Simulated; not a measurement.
The cell is Cu3TaTe4 (P-43m) from a database structure; cell and atoms were relaxed with r2SCAN. Space group P-43m (No. 215), cubic; conventional cell a = 5.962 Å, 26.48 Å³ an atom. Ta is surrounded by 4 Te at 2.65 Å; Cu is surrounded by 4 Te at 2.60 Å; Te is surrounded by 3 Cu at 2.60 Å and 1 Ta at 2.65 Å.

```cif
data_structure
_symmetry_space_group_name_H-M 'P-43m'
_symmetry_Int_Tables_number 215
_cell_length_a 5.9615
_cell_length_b 5.9615
_cell_length_c 5.9615
_cell_angle_alpha 90.000
_cell_angle_beta 90.000
_cell_angle_gamma 90.000
_cell_volume 211.87
loop_
_atom_site_label
_atom_site_type_symbol
_atom_site_symmetry_multiplicity
_atom_site_Wyckoff_symbol
_atom_site_fract_x
_atom_site_fract_y
_atom_site_fract_z
_atom_site_occupancy
Ta1 Ta 1 a 0.00000 0.00000 0.00000 1
Cu1 Cu 3 d 0.00000 0.50000 0.00000 1
Te1 Te 4 e 0.25641 0.74359 0.74359 1
```

3 runs of a PAW code on this cell differ in the functional (and in the settings that go with it). Levels are in eV from each run's valence top; v1 is the last filled band, c1 the first empty one.

Run A, mean stress 0.0 GPa (compression positive):
```tsv
point	v2	v1	c1	c2
Γ	-0.35	-0.35	1.62	1.62
X	-0.53	-0.53	1.32	1.84
M	-0.88	-0.24	1.63	1.95
```

Run B, mean stress +1.5 GPa (compression positive):
```tsv
point	v2	v1	c1	c2
Γ	-0.36	-0.36	1.46	1.46
X	-0.52	-0.52	1.16	1.65
M	-0.85	-0.24	1.46	1.79
```

Run C, mean stress +0.6 GPa (compression positive):
```tsv
point	v2	v1	c1	c2
Γ	-0.51	-0.51	2.11	2.11
X	-0.64	-0.64	1.79	2.33
M	-1.02	-0.24	2.09	2.49
```

Problem. Match the runs to PBE, r2SCAN, HSE06.

Solution. A is r2SCAN, B is PBE, C is HSE06. In order of the gap: PBE 1.16, r2SCAN 1.32, HSE06 1.79 eV. The stress vanishes for r2SCAN, which relaxed the cell.

The values are computed, spin-unpolarised, and not measurements.

Spin-orbit coupling is left out, which matters wherever the heavy atoms make up the band edges.

The program warns that its thresholds are loose for a hybrid's stress.

The meshes of the hybrids are coarse, so their gaps aren't converged to the digits shown.

Wall times with 8 atoms in the input: r2SCAN single point, 15 s; PBE band structure, 25 s; PBE relaxation, 37 s; r2SCAN relaxation, 60 s; HSE06 single point, 5.4 min. They ran on 4 threads of Arm Neoverse V1. Launch command: `dft run input.yaml --threads 4 --pin off --max-ram 5529MiB --backend cpu --events-out ev --progress --plain --runs-dir out`. This isn't a like-for-like benchmark. The hosts were shared, and the program was a development build.
